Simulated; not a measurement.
A plane-wave DFT run (scalar-relativistic PAW potentials unless the input names others): input and command.

```yaml
crystal:
  lattice:
    - [4.73024337, 0.0, 0.0]
    - [0.0, 2.5664627, 0.0]
    - [0.0, 0.0, 6.307138]
  atoms:
    - { symbol: Zr, position: [0.7711594293, 0.75, 0.8375947497] }
    - { symbol: Zr, position: [0.2288405707, 0.25, 0.1624052503] }
    - { symbol: Zr, position: [0.7288405707, 0.25, 0.3375947497] }
    - { symbol: Zr, position: [0.2711594293, 0.75, 0.6624052503] }
    - { symbol: As, position: [0.9176535117, 0.75, 0.1464989485] }
    - { symbol: As, position: [0.0823464883, 0.25, 0.8535010515] }
    - { symbol: As, position: [0.5823464883, 0.25, 0.6464989485] }
    - { symbol: As, position: [0.4176535117, 0.75, 0.3535010515] }
    - { symbol: As, position: [0.8790099101, 0.75, 0.5424282277] }
    - { symbol: As, position: [0.1209900899, 0.25, 0.4575717723] }
    - { symbol: As, position: [0.6209900899, 0.25, 0.0424282277] }
    - { symbol: As, position: [0.3790099101, 0.75, 0.9575717723] }
basis:
  ecutwfc: 420
kpoints:
  mp_grid: { grid: [6, 10, 4] }
hamiltonian:
  xc: pbesol
scf:
  occupations: { method: gaussian, width: 0.1 }
  max_iter: 100
output:
  forces: true
  eigenvalues: true
  stress: true
```

```bash
dft run input.yaml --threads 4 --pin off --max-ram 12288MiB --backend cpu --events-out ev --progress --plain --runs-dir out
```

Abridged log:
```
Basis set: ecut = 420 eV, 1487 PW (Γ), exchange–correlation on 64×36×90 points (8 copies of the dense FFT grid, shifted against one another)
Bands: 101, of which v1, the nominal top of the filled ones, is band 84 counted from 1 (83 counted from 0)
Symmetry: 8 space group operations
k-points: 72 of 240
SCF iter   1: F=—  HF=-54926.654058 eV  |F-HF|=—  |Δ(HF+E_count)|=         —  Δρ=6.16e-1  dr2=3.49e2  ethr=1.77e-3  ⟨swp⟩=6.5  Hψ=34461  notcnv=0  defer=248
SCF iter   2: F=—  HF=-54852.999373 eV  |F-HF|=—  |Δ(HF+E_count)|=    7.37e1  Δρ=3.72e-1  dr2=1.23e2  ethr=1.77e-3  ⟨swp⟩=4.0  Hψ=17277  notcnv=0  defer=735
SCF iter   3: F=—  HF=-54812.430198 eV  |F-HF|=—  |Δ(HF+E_count)|=    4.06e1  Δρ=4.70e-2  dr2=1.42e0  ethr=1.77e-3  ⟨swp⟩=6.1  Hψ=22407  notcnv=0  defer=727
SCF iter   4: F=—  HF=-54811.475927 eV  |F-HF|=—  |Δ(HF+E_count)|=   9.54e-1  Δρ=2.34e-2  dr2=2.68e-1  ethr=8.46e-4  ⟨swp⟩=3.7  Hψ=15146  notcnv=0  defer=755
SCF iter   5: F=—  HF=-54811.383658 eV  |F-HF|=—  |Δ(HF+E_count)|=   9.23e-2  Δρ=6.02e-3  dr2=2.21e-2  ethr=1.60e-4  ⟨swp⟩=2.8  Hψ=13207  notcnv=0  defer=755
SCF iter   6: F=—  HF=-54811.378240 eV  |F-HF|=—  |Δ(HF+E_count)|=   5.42e-3  Δρ=1.49e-3  dr2=1.30e-3  ethr=1.31e-5  ⟨swp⟩=2.0  Hψ=12731  notcnv=0  defer=755
SCF iter   7: F=—  HF=-54811.377235 eV  |F-HF|=—  |Δ(HF+E_count)|=   1.00e-3  Δρ=5.72e-4  dr2=1.42e-4  ethr=7.75e-7  ⟨swp⟩=2.0  Hψ=12283  notcnv=0  defer=755
SCF iter   8: F=—  HF=-54811.377147 eV  |F-HF|=—  |Δ(HF+E_count)|=   8.75e-5  Δρ=1.62e-4  dr2=1.13e-5  ethr=8.43e-8  ⟨swp⟩=2.0  Hψ=11275  notcnv=0  defer=755
SCF iter   9: F=—  HF=-54811.377128 eV  |F-HF|=—  |Δ(HF+E_count)|=   1.95e-5  Δρ=2.71e-5  dr2=3.96e-7  ethr=6.70e-9  ⟨swp⟩=2.0  Hψ=11957  notcnv=0  defer=755
SCF iter  10: F=-54811.377128 eV  HF=-54811.377128 eV  |F-HF|=1.31e-8  |Δ(HF+E_count)|=   1.20e-7  Δρ=4.50e-6  dr2=1.22e-8  ethr=5.95e-11  ⟨swp⟩=14.8  Hψ=49289  notcnv=0
SCF 1 converged in 10 iterations: F = -54811.377128 eV  dr2 = 1.22e-8
SCF converged after 10 iterations
Free energy (F): -54811.377128 eV
Harris-Foulkes:  -54811.377128 eV  (|F-HF|=1.31e-8)
Internal energy: -54811.368932 eV  (E = F + TS)
E sigma→0 (E₀):  -54811.373030 eV
Entropy (-TS):   -0.008195 eV (-0.683 meV/atom)
Fermi energy:    46.753746 eV
--- Forces (eV/Å), atoms counted from 1 ---
  atom   1  Zr     4.64109637     0.00000000    -0.55401936
  atom   2  Zr    -4.64109637     0.00000000     0.55401936
  atom   3  Zr    -4.64109637     0.00000000    -0.55401936
  atom   4  Zr     4.64109637     0.00000000     0.55401936
  atom   5  As     2.38010522     0.00000000    -2.71219215
  atom   6  As    -2.38010522     0.00000000     2.71219215
  atom   7  As    -2.38010522     0.00000000    -2.71219215
  atom   8  As     2.38010522     0.00000000     2.71219215
  atom   9  As    -9.32392336     0.00000000     5.15080228
  atom  10  As     9.32392336     0.00000000    -5.15080228
  atom  11  As     9.32392336     0.00000000     5.15080228
  atom  12  As    -9.32392336     0.00000000    -5.15080228
--- Stress (GPa, compression-positive) ---
     1194.241770       0.000000       0.000000
        0.000000    1208.632959       0.000000
        0.000000       0.000000    1171.127420
  P = ⅓ Tr σ = 1191.3340 GPa (11913.340 kbar)
```

Task: The run was meant for a cell not far from equilibrium. Find the fault.

Result: The fault is a lattice far too small (lattice vectors times 0.700). Setting it back cures it. The run converged all the same, with an energy at zero smearing 18.2 eV/atom above the reference's, pressure 1191.33 GPa, largest force 10.652 eV/Å, no gap on the mesh, so convergence alone doesn't show that an input is right. A reference run of the cell with lattice vectors 6.7575 0.0000 0.0000; 0.0000 3.6664 0.0000; 0.0000 0.0000 9.0102 Å and the atoms in their places converged, and the end of its own relaxation has pressure -0.01 GPa, largest force 0.002 eV/Å, no gap on the mesh.

Time: 16 s on 4 threads of Arm Neoverse V1, with other jobs on the host, peak memory 0.8 GiB.